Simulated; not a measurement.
Single run: Rb2SnI6

Input:

```yaml
crystal:
  lattice:
    - [0.0, 5.845443, 5.845443]
    - [5.845443, 0.0, 5.845443]
    - [5.845443, 5.845443, 0.0]
  atoms:
    - { symbol: Sn, position: [0.0, 0.0, 0.0] }
    - { symbol: Rb, position: [0.25, 0.25, 0.25] }
    - { symbol: Rb, position: [0.75, 0.75, 0.75] }
    - { symbol: I, position: [0.755, 0.245, 0.245] }
    - { symbol: I, position: [0.245, 0.755, 0.245] }
    - { symbol: I, position: [0.245, 0.755, 0.755] }
    - { symbol: I, position: [0.755, 0.245, 0.755] }
    - { symbol: I, position: [0.245, 0.245, 0.755] }
    - { symbol: I, position: [0.755, 0.755, 0.245] }
  symmetry: { tolerance: 0.0003 }
kpoints:
  mp_grid: { grid: [3, 3, 3], shift: [0, 0, 0] }
magnetization:
  spin_polarized: false
scf:
  occupations: { method: fermi_dirac }
  mixing: { preconditioner: resta }
hamiltonian:
  pseudopotentials: { kind: paw }
  xc: pbe
basis:
  ecutwfc: 420
output:
  forces: true
  stress: true
  eigenvalues: true
```

Run with:

```bash
dft run input.yaml --threads 1 --pin off --max-ram 2560MiB --backend cpu --events-out ev --progress --plain --runs-dir out
```

Origin of the cell: a database entry, scaled a little.

The smearing width isn't typed, so it takes its default of 0.1 eV.

Output (shortened):

```
Pseudopotentials: kind: paw
Pseudopotential: Sn, paw, valence charge 14, recommended cutoff 420 eV (normal), Sn.paw
Pseudopotential: Rb, paw, valence charge 9, recommended cutoff 420 eV (normal), Rb.paw
Pseudopotential: I, paw, valence charge 17, recommended cutoff 420 eV (normal), I.paw
Functional definition: PBE
  exchange = pbe_x(kappa = kappa, mu = beta*pi^2/3)
  correlation = pbe_c(beta = beta)
Crystal: 9 atoms, lattice volume = 399.468 Å³
Basis set: ecut = 420 eV, 7799 PW (Γ), exchange–correlation on 120×120×120 points (8 copies of the dense FFT grid, shifted against one another)
Bands: 81, of which v1, the nominal top of the filled ones, is band 67 counted from 1 (66 counted from 0)
Symmetry: 48 space group operations
Space group: Fm-3m (ITA 225), of the structure as read, at distance tolerance 2.2e-3 Å
[… 7 lines left out …]
Initial density: superposition of atomic densities (neutral atoms: chi_scale 0, normalization atom), corrected by the library's trained network
Functional: x = pbe(κ = 0.804, μ = 0.219515), c = pbe(β = 0.066725)
SCF iter   1: F=—  HF=-57644.141429 eV  Δρ=5.88e-4  dr2=1.11e-3  defer=23
SCF iter   2: F=—  HF=-57644.140116 eV  Δρ=3.51e-4  dr2=4.63e-4  defer=30
SCF iter   3: F=—  HF=-57644.140382 eV  Δρ=1.93e-4  dr2=8.01e-5  defer=18
SCF iter   4: F=—  HF=-57644.140821 eV  Δρ=5.01e-5  dr2=1.01e-5  defer=18
SCF iter   5: F=—  HF=-57644.140825 eV  Δρ=2.47e-5  dr2=5.55e-6  defer=18
SCF iter   6: F=-57644.140825 eV  HF=-57644.140825 eV  Δρ=3.92e-6  dr2=9.40e-8
SCF 1 converged in 6 iterations: F = -57644.140825 eV  dr2 = 9.40e-8
SCF converged after 6 iterations
Free energy (F): -57644.140825 eV
Harris-Foulkes:  -57644.140825 eV  (|F-HF|=1.09e-7)
Internal energy: -57644.109651 eV  (E = F + TS)
E sigma→0 (E₀):  -57644.125238 eV
Entropy (-TS):   -0.031174 eV (-3.464 meV/atom)
Fermi energy:    4.284860 eV
--- Per-component energies (eV) ---
  E_band       = -2726.358872
  E_kinetic    = 1704.224955
  E_local      = -16180.933977  (includes V_loc(G=0)·N_el)
  E_nonlocal   = -230.298136
  E_hartree    = 8027.146499
  E_xc         = -1410.224790
  E_vxc        = -1139.117461  (∫ρ·V_xc dr)
  E_paw        = -38273.765800  (= ΣΔE_a)
  E_vpaw       = -2934.519857  (= ΣTr[D̂ρ^β])
  E_aug_tail   = -0.000072  (compensation charges beyond the density's cutoff)
  E_ewald      = -11280.258331
  E_smearing   = -0.031174  (= −TS)
  Σ components = -57644.140825   (vs F -57644.140825, Δ=0.00e0)
--- Forces (eV/Å), atoms counted from 1 ---
  atom   1  Sn     0.000000    -0.000000    -0.000000
  atom   2  Rb    -0.000000     0.000000     0.000000
  atom   3  Rb     0.000000    -0.000000     0.000000
  atom   4  I      0.247263    -0.000000     0.000000
  atom   5  I     -0.000000     0.247263     0.000000
  atom   6  I     -0.247263     0.000000     0.000000
  atom   7  I     -0.000000    -0.247263     0.000000
  atom   8  I     -0.000000     0.000000     0.247263
  atom   9  I     -0.000000     0.000000    -0.247263
  max |Σ_I F_I| component: 8.33e-17 eV/Å
--- Stress (GPa, compression-positive) ---
        0.863850      -0.000000      -0.000000
       -0.000000       0.863850      -0.000000
        0.000000      -0.000000       0.863850
  P = ⅓ Tr σ = 0.8638 GPa (8.638 kbar)
```

Caveats: no spin-orbit coupling, though heavy elements are present; the k mesh is coarse if the cell is a metal.

The run took 9 s on 1 thread of Arm Neoverse V1, on a shared host, peak memory 0.65 GiB, from the program's own first density.
